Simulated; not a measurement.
# Ru: notebook

The runs below take Ru through band structure, with PBEsol.

All numbers are computed with an electronic-structure code; they aren't measurements. Logs are shortened: lines on timing, memory, paths and dates and some standing lists are left out, and cuts for length are marked.

## 1. The cell of the first run

The cell holds a slab with vacuum, 6 atoms: a = 2.708 Å, b = 2.708 Å, c = 24.575 Å, α = 90.00°, β = 90.00°, γ = 90.00°.

The slab is cut from a database's or a generator's crystal, which needn't be the stable form of the element.

## 2. Band structure, PBEsol (the (1 0 0) slab of Ru, cut from the database cell, not relaxed)

input.yaml

```yaml
crystal:
  lattice:
    - [2.7082189719, 0.0, 0.0]
    - [0.0, 2.7082189719, 0.0]
    - [0.0, 0.0, 24.575]
  atoms:
    - { symbol: Ru, position: [0.5, 0.5, 0.3051881994] }
    - { symbol: Ru, position: [0.0, 0.0, 0.3831129196] }
    - { symbol: Ru, position: [0.5, 0.5, 0.4610376399] }
    - { symbol: Ru, position: [0.0, 0.0, 0.5389623601] }
    - { symbol: Ru, position: [0.5, 0.5, 0.6168870804] }
    - { symbol: Ru, position: [0.0, 0.0, 0.6948118006] }
hamiltonian:
  xc: pbesol
  pseudopotentials: { kind: paw }
kpoints:
  mp_grid: { grid: [10, 10, 1] }
  band_path:
    path: [[0.5, 0.5, 0.0], [0.0, 0.0, 0.0], [0.0, 0.5, 0.0], [0.5, 0.5, 0.0]]
    npoints: 14
scf:
  occupations: { method: fermi_dirac, width: 0.05 }
  n_extra_bands: 15
output:
  forces: true
  eigenvalues: true
  fatbands: true
efield:
  axis: 3
  dipole_correction: true
  ramp_width: 0.04
```

Potentials or basis: built-in PAW.

Run with:

```
dft run input.yaml --threads 4 --pin off --max-ram 11264MiB --backend cpu --events-out ev --progress --plain --runs-dir out
```

The program printed:

```text
Warning: RAYON_NUM_THREADS=4 ignored (pool sized by the plan → 4); use --threads N
scf.n_extra_bands = 15 over 48 filled bands (N_el = 96.0): the run solves 63 bands
Engine: dft, aarch64-unknown-linux-gnu
Pseudopotentials: kind: paw
Pseudopotential: Ru, paw, valence charge 16, recommended cutoff 420 eV (normal), Ru.paw
Functional definition: PBEsol
  exchange = pbesol_x
  correlation = pbesol_c
Crystal: 6 atoms, lattice volume = 180.244 Å³
Basis set: ecut = 420 eV, 3591 PW (Γ), exchange–correlation on 40×40×360 points (8 copies of the dense FFT grid, shifted against one another)
Bands: 63, of which v1, the nominal top of the filled ones, is band 48 counted from 1 (47 counted from 0)
Symmetry: 8 space group operations
k-points: 21 of 100
Non-local potential: Ru, projectors of the file, l = 0: 3, l = 1: 2, l = 2: 2, l = 3: 1
PAW form: soft (Blöchl's): semilocal exchange-correlation on the pseudo side does not see the compensation charge
PAW frozen core: Ru, regenerated for the run's functional, and the local potential with it (the file was generated under x = pbe(κ = 0.804, μ = 0.2195149727645171), c = pbe(β = 0.06672455060314922))
PAW one-centre angular grid: Ru, 590 points (default); XC on 64 Gauss nodes
Initial density: superposition of atomic densities (neutral atoms: chi_scale 0, normalization atom), corrected by the library's trained network
Initial wavefunctions: pseudopotential atomic-orbital guess
Functional: x = pbesol(κ = 0.804, μ = 0.12345679012345678), c = pbesol(β = 0.046)
SCF iter   1: F=—  HF=-34894.771840 eV  |F-HF|=—  |Δ(HF+E_count)|=         —  Δρ=9.50e-3  dr2=3.39e-1  ethr=1.77e-3  p=0.000 e·Å  D=4.50e-14 V/Å  ΔV_dip=-0.00 eV  dr2_dipole=9.84e-7  V_vac-E_F(+/−)=4.61/4.61 eV  ⟨swp⟩=7.9  Hψ=5645  notcnv=0  defer=19
efield: sawtooth ramp at fractional position 0.9800 (placed from the atoms, in the widest stretch of the axis that holds none; the zero of the levels goes with the place), width 0.0400; the density the first Hamiltonian is built on has a dipole p = 0.000 e·Å; the dipole correction subtracts the counter field D = 4.50e-14 V/Å, which shifts the + side's vacuum level by -0.00 eV against the − side's; the planar-averaged density in the ramp window peaks in size at 1.0e-5 e/Å³
preconditioner: auto → LDOS  [metal: Δε(μ)=0.012 eV  Ē_g=5.981 eV  σ=0.050 eV  W_gap=0.06  n_scr=46 (ndim 8)  ℏωp=19.2 eV  f_vac=0.473  D(μ)=8.09/eV (n_scr^D=74)  β→1.0]
[... 19 lines left out ...]
Work function:   Φ+ = 4.9543 eV   Φ− = 4.9543 eV
Levels:          The Fermi level and band energies are counted from a zero that moves with the ramp; work functions are not
--- Per-component energies (eV) ---
  E_band       = -1784.952858
  E_kinetic    = 3071.451400
  E_local      = -141720.354066  (includes V_loc(G=0)·N_el)
  E_nonlocal   = 2072.420693
  E_hartree    = 68774.155863
  E_xc         = -1128.332920
  E_vxc        = -1420.700437  (∫ρ·V_xc dr)
  E_paw        = -20397.541378  (= ΣΔE_a)
  E_vpaw       = -1336.093004  (= ΣTr[D̂ρ^β])
  E_aug_tail   = -0.001181  (compensation charges beyond the density's cutoff)
  E_efield     = 0.000000  (sawtooth field / dipole correction)
  E_vefield    = 0.000000  (∫n·V_field dr)
  E_ewald      = 54432.001458
  E_core_change = 1.519776  (= ΣΔE_core)
  E_smearing   = -0.070784  (= −TS)
  E_closure    = 0.000000  (closes the sum)
  Σ components = -34894.751139   (vs F -34894.751139, Δ=0.00e0)
--- Forces (eV/Å), atoms counted from 1 ---
  atom   1  Ru     0.00000000     0.00000000     1.44323611
  atom   2  Ru     0.00000000     0.00000000    -0.79764523
  atom   3  Ru     0.00000000     0.00000000     0.14257033
  atom   4  Ru    -0.00000000     0.00000000    -0.14256992
  atom   5  Ru     0.00000000     0.00000000     0.79764520
  atom   6  Ru     0.00000000     0.00000000    -1.44323530
  max |Σ_I F_I| component: 1.18e-6 eV/Å
--- Band table (eV; the first three rows and the last of 21) ---
  k-point 0: bands = ["-65.0500", "-65.0382", "-64.9183", "-64.8250", "-64.5667", "-64.5666", "-35.3284", "-35.1902", "-34.9238", "-34.8274", "-34.8274", "-34.7963", "-34.7963", "-34.6454", "-34.6454", "-34.6390", "-34.5024", "-34.5024", "-34.4447", "-34.4163", "-34.3043", "-34.3043", "-34.3037", "-34.3037", "0.4175", "1.2787", "1.9465", "2.2349", "2.3599", "2.6372", "2.7728", "2.9155", "3.4626", "4.2094", "4.8161", "5.2519", "5.5889", "5.5889", "6.1287", "6.1287", "6.4625", "6.6901", "6.9952", "7.0096", "7.0096", "7.5191", "7.8360", "8.0017", "8.0369", "8.0369", "8.0802", "8.5272", "8.9793", "9.0029", "9.0029", "9.2652", "9.4259", "9.4422", "9.7435", "9.7435", "10.6595", "12.6807", "13.0663"]
  k-point 1: bands = ["-65.0421", "-65.0316", "-64.9129", "-64.8235", "-64.5622", "-64.5622", "-35.3095", "-35.1904", "-34.9746", "-34.8806", "-34.8170", "-34.8020", "-34.7887", "-34.7361", "-34.6413", "-34.5857", "-34.5646", "-34.5039", "-34.4285", "-34.4267", "-34.3486", "-34.3444", "-34.3018", "-34.3013", "0.6782", "1.5052", "2.1349", "2.4200", "2.5609", "2.8193", "2.9749", "3.0967", "3.6392", "4.3246", "4.8827", "5.3664", "5.5024", "5.6630", "5.8486", "6.0868", "6.1171", "6.6710", "6.8372", "6.9843", "7.0838", "7.5693", "7.5748", "7.5939", "7.8115", "8.0498", "8.0617", "8.4395", "8.5051", "8.6674", "9.0832", "9.1058", "9.1971", "9.4567", "9.7700", "10.6465", "12.0026", "12.9694", "13.3137"]
  k-point 2: bands = ["-65.0212", "-65.0140", "-64.8985", "-64.8204", "-64.5506", "-64.5505", "-35.2654", "-35.2065", "-35.0912", "-35.0201", "-34.8632", "-34.8330", "-34.7889", "-34.7682", "-34.6529", "-34.6304", "-34.5901", "-34.5098", "-34.4738", "-34.4667", "-34.4159", "-34.4119", "-34.2952", "-34.2950", "1.3697", "2.0053", "2.5312", "2.6471", "3.1269", "3.1919", "3.2651", "3.6722", "4.4135", "4.8969", "4.9527", "5.4672", "5.4904", "5.6307", "5.7581", "5.8426", "6.0341", "6.0593", "6.4557", "6.6339", "6.9098", "6.9645", "7.3857", "7.5361", "7.5748", "7.6007", "7.8303", "8.2454", "8.3583", "8.6929", "8.7535", "9.1664", "9.5722", "9.6425", "10.3029", "11.9833", "13.2296", "14.0377", "14.0560"]
  k-point 20: bands = ["-64.9133", "-64.9133", "-64.7857", "-64.7857", "-64.4680", "-64.4680", "-35.3593", "-35.3593", "-35.2932", "-35.2932", "-35.0955", "-35.0955", "-34.9017", "-34.9017", "-34.8903", "-34.8903", "-34.8091", "-34.8091", "-34.7276", "-34.7276", "-34.7218", "-34.7218", "-34.4466", "-34.4466", "1.9837", "1.9837", "2.4527", "2.4527", "2.5927", "2.5927", "3.1497", "3.1497", "3.3989", "3.3989", "4.2834", "4.2834", "5.7072", "5.7072", "7.3477", "7.3477", "7.7129", "7.7129", "8.4628", "8.4628", "9.0865", "9.0865", "9.2053", "9.2053", "9.9265", "9.9265", "10.0541", "10.0541", "10.3481", "10.3481", "12.1698", "12.1698", "14.1046", "14.1046", "16.2138", "16.2138", "18.1474", "18.1474", "19.1438"]
```

It took 23 s on 4 threads of Arm Neoverse V2, shared host; peak memory 0.68 GiB.

Results:

| Item | Value |
| --- | --- |
| Free energy | -34894.7511 eV |
| Largest force | 1.443 eV/Å |
| Band gap on the k mesh | none (metal or under the smearing width) |
| Work function of the upper face | 4.95 eV |
| Work function of the lower face | 4.95 eV |
| Dipole across the slab | 0.000 e·Å |

Forces on the atoms (eV/Å):
```
Ru   0.000  0.000  1.443
Ru   0.000  0.000 -0.798
Ru   0.000  0.000  0.143
Ru   0.000  0.000 -0.143
Ru   0.000  0.000  0.798
Ru   0.000  0.000 -1.443
```

Levels at the corners of the path, in eV from the Fermi level:
| point | band 44 | band 45 | band 46 | band 47 | band 48 | band 49 | band 50 | band 51 | band 52 | band 53 |
| --- | --- | --- | --- | --- | --- | --- | --- | --- | --- | --- |
| M | 0.59 | 1.22 | 1.22 | 1.34 | 1.34 | 2.06 | 2.06 | 2.19 | 2.19 | 2.48 |
| Γ | -0.86 | -0.86 | -0.35 | -0.03 | 0.13 | 0.17 | 0.17 | 0.21 | 0.66 | 1.11 |
| X | -1.12 | -1.08 | -1.08 | 0.19 | 0.19 | 0.53 | 0.53 | 0.92 | 0.92 | 1.47 |
| M | 0.59 | 1.22 | 1.22 | 1.34 | 1.34 | 2.06 | 2.06 | 2.19 | 2.19 | 2.48 |

Caveat: the PAW data sets come from PBE, with cores solved anew for the run's functional, which leaves a small shift of forces and pressure.

## 3. Band structure, PBEsol, spin-orbit coupling, no magnetisation (the (1 0 0) slab of Ru, cut from the database cell, not relaxed)

Edit input.yaml of step 2 so:

```diff
@@ -14,3 +14,6 @@
   xc: pbesol
-  pseudopotentials: { kind: paw }
+  pseudopotentials: { kind: paw_fr }
+magnetization:
+  noncollinear: true
+  spin_orbit: true
 kpoints:
@@ -26,3 +29,3 @@
   eigenvalues: true
-  fatbands: true
+  fatbands: false
 efield:
```

Potentials or basis: built-in PAW.

Run with:

```
dft run input.yaml --threads 4 --pin off --max-ram 11264MiB --backend cpu --events-out ev --progress --plain --runs-dir out
```

Run time: 1.8 min. Hardware: 4 threads of Arm Neoverse V2, shared host; peak memory 1.9 GiB.

It converged, with:

```
Free energy                     : -34904.0335 eV
Largest force                   : 1.432 eV/Å
Band gap on the k mesh          : none (metal or under the smearing width)
Work function of the upper face : 4.96 eV
Work function of the lower face : 4.96 eV
Dipole across the slab          : 0.000 e·Å
```

Forces in eV/Å, atoms in the order of the input:
```
Ru   0.000  0.000  1.432
Ru   0.000  0.000 -0.795
Ru   0.000  0.000  0.141
Ru   0.000  0.000 -0.141
Ru   0.000  0.000  0.795
Ru   0.000  0.000 -1.432
```

Levels at the corners of the path, in eV from the Fermi level:
```
point  band 92  band 93  band 94  band 95  band 96  band 97  band 98  band 99  band 100  band 101
    M     1.16     1.37     1.37     1.37     1.37     2.07     2.07     2.07      2.07      2.19
    Γ    -0.34    -0.02    -0.02     0.09     0.09     0.12     0.12     0.22      0.22      0.24
    X    -1.09     0.20     0.20     0.20     0.20     0.52     0.52     0.52      0.52      0.92
    M     1.16     1.37     1.37     1.37     1.37     2.07     2.07     2.07      2.07      2.19
```

Caveat: the PAW data sets come from PBE, with cores solved anew for the run's functional, which leaves a small shift of forces and pressure.
